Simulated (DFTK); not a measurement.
Crystal: PbO (Litharge).

```
Pb O
1.0
     3.99000    0.00000    0.00000
     0.00000    3.99000    0.00000
     0.00000    0.00000    5.01000
Pb O
2 2
Direct
  0.50000 0.00000 0.76000
  0.00000 0.50000 0.24000
  0.50000 0.50000 0.00000
  0.00000 0.00000 0.00000
```

Base run:

* Program: DFTK 0.8.2
* Functional: AM05
* Potentials or basis: SG15 1.2 (PBE)
* Cutoff: 1225 eV
* k mesh: 5 × 5 × 4
* Occupations: fermi-dirac, width 0.05 eV
* Spin: no spin polarisation

Its results: pressure 0.3 GPa; largest force 0.288 eV/Å.

Problem. The run is repeated on the same cell with these changes: functional from AM05 to PBE. What comes out?

Solution. Pressure 3.3 GPa; largest force 0.022 eV/Å.

PBE binds less tightly than AM05, so the same cell stands under more pressure.

Caveats: the potentials were made for another functional, which shifts forces and pressure (some runs).

Wall-clock times with 4 atoms in the input: PBE band structure, 3.4 min; AM05 band structure, 3.7 min. They ran on one thread of Intel Xeon 6975P-C (Granite Rapids). The times give a sense of scale, and aren't a controlled comparison. The hosts were shared, so the times are rough.
